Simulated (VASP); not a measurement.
# CrBr2 (C2/m) in VASP: settings compared, part 2 of 3

VASP 6.6.1. Earlier steps stand in the parts before.

## (3) Band structure, revTPSS, collinear spin, ferromagnetic start

Contents of INCAR:

```
PREC = Accurate
ENCUT = 520
EDIFF = 1E-7
ISMEAR = -1
SIGMA = 0.05
LREAL = False
LASPH = True
NELM = 120
ALGO = Normal
ISIF = 2
LWAVE = False
LCHARG = False
ISPIN = 2
MAGMOM = 0 0 3
LORBIT = 11
LMAXMIX = 4
METAGGA = RTPSS
LMIXTAU = True
```

Contents of KPOINTS:

```
regular mesh
0
Gamma
  6 6 3
```

Contents of POSCAR:

```
CrBr2
1.0
    3.7446690000     -1.8310550000      0.0000000000
    3.7446690000      1.8310550000      0.0000000000
   -0.7268470000      0.0000000000      6.4659460000
Br Cr
2 1
Direct
    0.3542260000      0.3542260000      0.7667720000
    0.6457740000      0.6457740000      0.2332280000
    0.0000000000      0.0000000000      0.0000000000
```

Contents of KPOINTS_OPT:

```
path GYFLI,I1ZF1,YX1,XGN,MG
15
line-mode
reciprocal
 0.0000000000  0.0000000000  0.0000000000  G
 0.5000000000  0.5000000000 -1.0000000000  Y

 0.5000000000  0.5000000000 -1.0000000000  Y
 0.2559346213  0.2559346213 -1.3555755693  F

 0.2559346213  0.2559346213 -1.3555755693  F
 0.5000000000  0.5000000000 -0.5000000000  L

 0.5000000000  0.5000000000 -0.5000000000  L
 0.6972530148  0.3027469852 -0.5000000000  I

 0.3027469852 -0.3027469852  0.5000000000  I1
 0.0000000000  0.0000000000  0.5000000000  Z

 0.0000000000  0.0000000000  0.5000000000  Z
 0.7440653787  0.7440653787  0.3555755693  F1

 0.5000000000  0.5000000000 -1.0000000000  Y
 0.6248424556  0.3751575444 -1.0000000000  X1

 0.3751575444 -0.3751575444  0.0000000000  X
 0.0000000000  0.0000000000  0.0000000000  G

 0.0000000000  0.0000000000  0.0000000000  G
 0.5000000000  0.0000000000 -0.5000000000  N

 0.5000000000  0.0000000000  0.0000000000  M
 0.0000000000  0.0000000000  0.0000000000  G
```

Potentials or basis: VASP PAW PBE potentials, release 64 (Br, Cr_pv).

On the command line:

```bash
$ cat potpaw_PBE.64/Br/POTCAR potpaw_PBE.64/Cr_pv/POTCAR > POTCAR
$ mpirun -np 1 vasp_std > vasp.out
```

OUTCAR:

```text
PREC = Accurate
   ENCUT = 520
   EDIFF = 1E-7
   ISMEAR = -1
   LREAL = False
   LASPH = True
   NELM = 120
   ISIF = 2
   ISPIN = 2
   LORBIT = 11
   METAGGA = RTPSS

 ion  position               nearest neighbor table
   1  0.354  0.354  0.767-   3 2.55   3 2.55
   2  0.646  0.646  0.233-   3 2.55   3 2.55
   3  0.000  0.000  0.000-   2 2.55   2 2.55   1 2.55   1 2.55

  LATTYP: Found a base centered monoclinic cell.
 ALAT       =     7.4893380000
 B/A-ratio  =     0.4889764623
 C/A-ratio  =     0.8687911734
 COS(beta)  =    -0.1117079729

[... 1279 lines left out ...]
  energy-cutoff  :      520.00
  volume of cell :       88.67
      direct lattice vectors                 reciprocal lattice vectors
     3.744669000 -1.831055000  0.000000000     0.133523150 -0.273066620  0.015009544
     3.744669000  1.831055000  0.000000000     0.133523150  0.273066620  0.015009544
    -0.726847000  0.000000000  6.465946000     0.000000000  0.000000000  0.154656411

 POSITION                                       TOTAL-FORCE (eV/Angst)
 -----------------------------------------------------------------------------------
      2.09559      0.00000      4.95791         0.014391     -0.000000      0.178834
      4.66690      0.00000      1.50804        -0.014391     -0.000000     -0.178834
      0.00000      0.00000      0.00000         0.000000      0.000000      0.000000
 -----------------------------------------------------------------------------------
    total drift:                                0.000000      0.000000     -0.000000

  FREE ENERGIE OF THE ION-ELECTRON SYSTEM (eV)
  ---------------------------------------------------
  free  energy   TOTEN  =         2.4778806323 eV

  energy  without entropy=        2.4779190680  energy(sigma->0) =        2.47789985

 total charge

# of ion       s       p       d       tot
------------------------------------------
    1        1.577   3.255   0.020   4.852
    2        1.577   3.255   0.020   4.852
    3        0.181   6.135   4.098  10.414
--------------------------------------------------
tot          3.336  12.645   4.138  20.119

 magnetization (x)

# of ion       s       p       d       tot
------------------------------------------
    1        0.002  -0.032   0.009  -0.022
    2        0.002  -0.032   0.009  -0.022
    3        0.029   0.021   3.615   3.664
--------------------------------------------------
tot          0.032  -0.043   3.632   3.621
```

stdout:

```text
POSCAR found type information on POSCAR BrCr
 POSCAR found :  2 types and       3 ions
 scaLAPACK will be used
 -----------------------------------------------------------------------------
|                                                                             |
|                                                                             |
|     You enforced a specific xc type in the INCAR file but a different       |
|     I HOPE YOU KNOW WHAT YOU ARE DOING!                                     |
|                                                                             |
 -----------------------------------------------------------------------------

 LDA part: xc-table for (None), standard interpolation
 POSCAR, INCAR and KPOINTS ok, starting setup
 FFT: planning ... GRIDC
 FFT: planning ... GRID_SOFT
 FFT: planning ... GRID
 WAVECAR not read
 entering main loop
 Start KPOINTS_OPT (optional k-point list driver)
k-point batch [1-34\150]
k-point batch [35-68\150]
k-point batch [69-102\150]
k-point batch [103-136\150]
k-point batch [137-150\150]
```

What came out:

| Property | Result |
| --- | --- |
| Free energy | 2.4779 eV |
| Pressure | -1.1 GPa |
| Largest force | 0.179 eV/Å |
| Band gap on the k mesh | 0.82 eV, indirect (least direct gap 0.94 eV) |
| Band gap along the path | 0.69 eV, indirect (least direct gap 0.89 eV) |
| Net moment | 4.00 μB per cell |
| Site moments | Br -0.02; Cr +3.66 μB |
| Valence electrons inside the program's atomic spheres | Br 4.85; Cr 10.41 |

Forces on the atoms (eV/Å):
```
Br   0.014  0.000  0.179
Br  -0.014  0.000 -0.179
Cr   0.000  0.000  0.000
```

Levels at the corners of the path, in eV from the valence-band top:
Spin up:
```
point  band 13  band 14  band 15  band 16  band 17  band 18
    Γ    -1.11    -0.96    -0.14     1.18     2.83     3.90
    Y    -0.92    -0.72    -0.05     1.24     4.92     5.26
    Y    -0.92    -0.72    -0.05     1.24     4.92     5.26
    F    -0.98    -0.53    -0.40     1.15     4.20     5.52
    F    -0.98    -0.53    -0.40     1.15     4.20     5.52
    L    -0.92    -0.71     0.00     1.13     4.21     4.44
    L    -0.92    -0.71     0.00     1.13     4.21     4.44
    I    -1.09    -0.74    -0.20     1.22     4.86     5.21
   I1    -1.09    -0.74    -0.20     1.22     4.86     5.21
    Z    -1.11    -0.95    -0.07     1.26     3.96     4.06
    Z    -1.11    -0.95    -0.07     1.26     3.96     4.06
   F1    -0.98    -0.53    -0.40     1.15     4.20     5.52
    Y    -0.92    -0.72    -0.05     1.24     4.92     5.26
   X1    -0.89    -0.81    -0.18     0.72     5.01     5.82
    X    -0.89    -0.81    -0.18     0.72     5.01     5.82
    Γ    -1.11    -0.96    -0.14     1.18     2.83     3.90
    Γ    -1.11    -0.96    -0.14     1.18     2.83     3.90
    N    -1.23    -0.87    -0.09     1.22     4.10     4.27
    M    -1.23    -0.86    -0.02     1.19     4.22     4.34
    Γ    -1.11    -0.96    -0.14     1.18     2.83     3.90
```
Spin down:
```csv
point,band 9,band 10,band 11,band 12,band 13,band 14
Γ,-2.41,-2.41,-2.32,2.00,2.30,2.66
Y,-3.40,-3.27,-2.89,1.79,2.93,3.19
Y,-3.40,-3.27,-2.89,1.79,2.93,3.19
F,-3.15,-2.61,-2.57,1.86,2.91,2.93
F,-3.15,-2.61,-2.57,1.86,2.91,2.93
L,-3.14,-2.78,-2.72,1.76,2.85,3.17
L,-3.14,-2.78,-2.72,1.76,2.85,3.17
I,-3.74,-3.18,-2.77,2.63,2.82,2.88
I1,-3.74,-3.18,-2.77,2.63,2.82,2.88
Z,-3.19,-2.48,-2.45,2.02,2.48,2.67
Z,-3.19,-2.48,-2.45,2.02,2.48,2.67
F1,-3.15,-2.61,-2.57,1.86,2.91,2.93
Y,-3.40,-3.27,-2.89,1.79,2.93,3.19
X1,-3.81,-3.27,-3.22,2.58,2.62,2.93
X,-3.81,-3.27,-3.22,2.58,2.62,2.93
Γ,-2.41,-2.41,-2.32,2.00,2.30,2.66
Γ,-2.41,-2.41,-2.32,2.00,2.30,2.66
N,-3.29,-3.26,-2.76,2.18,2.93,2.96
M,-3.26,-3.12,-3.00,2.11,2.90,2.95
Γ,-2.41,-2.41,-2.32,2.00,2.30,2.66
```

Caveat: the PAW data sets were made with another functional, which shifts forces and pressure a little; the mesh misses the band edges, which the band path finds closer together; this functional lacks dispersion, which binds the layers, so the pressure and a relaxed spacing across them are unreliable.

(Continued in part 3 of 3.)
